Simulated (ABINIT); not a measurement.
The system is Li2Se.

```xyz
3
Lattice="0.0000 3.0025 3.0025 3.0025 0.0000 3.0025 3.0025 3.0025 0.0000" Properties=species:S:1:pos:R:3 pbc="T T T"
Se    0.0000    0.0000    0.0000
Li    4.5038    4.5038    4.5038
Li    1.5012    1.5012    1.5012
```

Base run:

* Program: ABINIT 10.8.3 (patched build)
* Functional: PBEsol
* Potentials or basis: SG15 NC PBE v1.2
* Cutoff: 707 eV
* k mesh: 6 × 6 × 6
* Occupations: fixed
* Spin: no spin polarisation

Its results: band gap on the k mesh 2.78 eV, indirect (least direct gap 3.20 eV).

Task: The run is repeated on the same cell with these changes: functional from PBEsol to HSE06. What comes out?

Result: Band gap on the k mesh 3.76 eV, indirect (least direct gap 4.28 eV).

HSE06 gives the wider gap, since exact exchange removes part of the self-interaction.

Caveats: Libxc's HSE differs a little from that of other programs (some runs).

A k mesh can miss the band edges.

Wall-clock times with 3 atoms in the input: PBEsol single point, 1.6 s; HSE06 single point, 15 min. They ran on 8 MPI ranks of Intel Xeon 6975P-C (Granite Rapids). This isn't a like-for-like benchmark. The hosts were shared with other jobs, which can slow a run.
